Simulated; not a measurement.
## NiHg: how the free axis answers a strain

NiHg, Pm-3m, a = 3.089 Å. The structure is a COD entry; whether it is the stable form wasn't checked. The program: PBEsol, PAW, 420 eV, Γ-centred 14×14×14 mesh on 2 atoms, Gaussian smearing 0.10 eV; no spin polarisation. Series: biaxial strain in the a-b plane, c and atoms relaxed; x is the strain in per cent. y is the change of c in per cent of 3.090 Å.

| x (%) | y (%) |
| --- | --- |
| -4.0 | 8.24 |
| -2.0 | 3.97 |
| 0.0 | 0.00 |
| 2.0 | -3.59 |
| 4.0 | -6.26 |
| 6.0 | ? |

Task: Fit y = c1 x + c2 x² to the other rows, say what c1 measures, and predict the missing y.

Result: Least squares on the rows shown. y = −1.828 x + 0.06103 x². With no stress along c, c1 = −2C12/C11 = -1.828. At −2 the volume would not change at all; a value this near to it means that the crystal resists a change of volume much more than one of shape. With a term in x³ added, the coefficient of x becomes -1.916, 5 % more, which shows how far this figure hangs on the form. At x = 6.0 the fit asked for gives -8.77 %. The run gave -8.09 %, so the fit is 0.68 % too low, 4.2 % of the span of the series, against an rms of 0.11 % on the fitted rows. The row lies outside the fitted range. With a term in x³ added, a fit to the same known rows predicts -7.90 %, so most of the miss is curvature that the known rows already hold.

Spin polarisation was left out, and a magnetic state may lie lower. Spin–orbit coupling is left out, which can shift energies with elements as heavy as these.

Wall-clock times with 2 atoms in the input, where recorded: PBEsol single point, 6.8 s; PBEsol cell relaxation (5 runs), 64 s to 2.5 min each. They ran on one thread (processor not recorded). Each time covers all that its run computed. The program was a development build.
